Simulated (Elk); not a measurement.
## Bands of CeAg

```xyz
2
Lattice="3.7390 0.0000 0.0000 0.0000 3.7390 0.0000 0.0000 0.0000 3.8110" Properties=species:S:1:pos:R:3 pbc="T T T"
Ce    1.8695    1.8695    1.9055
Ag    0.0000    0.0000    0.0000
```

Atoms are numbered in the order listed.

The geometry is COD entry 1509184, unchecked; take it as a test cell.

Semilocal functionals without a Hubbard term describe localised f shells poorly; where the shell is localised, the real material differs.

Runs of this kind can end on a higher state of the open shell or of the magnetic order, so this needn't be the ground state of the method.

No spin–orbit coupling, which matters for the heavy atoms here.

Level of theory: DFT, PBE, all-electron APW+lo, Dirac cores, scalar-relativistic bands in Elk 11.2.3 with local patches.

Settings: a Γ-centred 8×8×8 k mesh, Fermi–Dirac smearing of 0.0544 eV, R·Kmax = 8 on the mean sphere radius, lmax = 10, spin-polarised from start moments Ce1 up, ending with a cell moment of 1.13 μB; no run of a second program bears this one out, and levels, gaps and moments can depend on Elk's basis and start.

Points in fractions of the reciprocal vectors of this cell: Γ (0, 0, 0), X (0, 0.5, 0), M (0.5, 0.5, 0), Z (0, 0, 0.5), R (0, 0.5, 0.5), A (0.5, 0.5, 0.5). The path joins them by straight lines in the order Γ–X–M–Γ–Z–R–A–Z–X; legs that retrace an earlier one aren't tabulated. Energies are in eV from the Fermi level.

Task: Is there a gap?

Result: none: bands cross the Fermi level, a metal.

Task: List the levels between -5 and 5 eV at the symmetry points.

Result: 
Γ spin-up: -4.60 (×2), -4.57, 0.04, 0.09, 0.13, 0.14 (×2), 0.17, 0.20, 0.21, 0.26, 4.41 (×2), 4.51
Γ spin-down: -4.60 (×2), -4.56, 0.46, 0.48, 0.67, 0.67, 0.68, 0.76, 0.78, 0.79, 0.87, 4.66 (×2), 4.77
X spin-up: -5.00, -4.64, -4.61, -4.60, -4.55, -2.37, -1.85, -0.20, 0.15, 0.21, 0.25, 0.29, 0.32, 0.37, 0.40, 1.16, 1.40, 4.19
X spin-down: -4.98, -4.63, -4.60, -4.58, -4.54, -2.13, -1.73, 0.22, 0.67, 0.79, 0.79, 0.81, 0.93, 1.02, 1.04, 1.37, 1.61, 4.44
M spin-up: -4.91 (×2), -4.19, -2.49, -0.09, -0.08, 0.09, 0.16 (×2), 0.33, 0.42, 0.88, 1.81 (×2), 3.07 (×2)
M spin-down: -4.90 (×2), -4.18, -2.40, 0.36, 0.37, 0.68, 0.78 (×2), 0.92, 1.03, 1.20, 2.04 (×2), 3.31 (×2)
Z spin-up: -4.64, -4.61 (×2), -4.53, -2.44, -1.98, -0.30, 0.13, 0.20, 0.27 (×2), 0.31, 0.38, 0.39, 1.43 (×2), 4.29
Z spin-down: -4.99, -4.62, -4.60 (×2), -4.52, -2.17, -1.86, 0.17, 0.68, 0.79 (×2), 0.80, 0.92, 1.01, 1.02, 1.63 (×2), 4.55
R spin-up: -4.87 (×2), -4.22, -2.58, -0.10 (×2), 0.10, 0.15, 0.16, 0.36, 0.42, 0.68, 1.70, 1.77, 3.15, 3.27
R spin-down: -4.85 (×2), -4.21, -2.49, 0.37 (×2), 0.70, 0.77, 0.78, 0.91, 1.03, 1.08, 1.93, 2.01, 3.39, 3.49
A spin-up: -4.71, -4.70 (×2), -4.21, -4.18, -1.73, -1.66 (×2), -0.57, 0.11, 0.12, 0.12, 0.38, 0.39, 0.39, 2.48
A spin-down: -4.69, -4.68 (×2), -4.20, -4.17, -1.56, -1.50 (×2), -0.17, 0.78, 0.79, 0.81, 0.87, 0.88, 0.89, 2.75

The Elk run behind this (2 atoms in its input) took 14 min of wall time on one thread (processor not recorded).
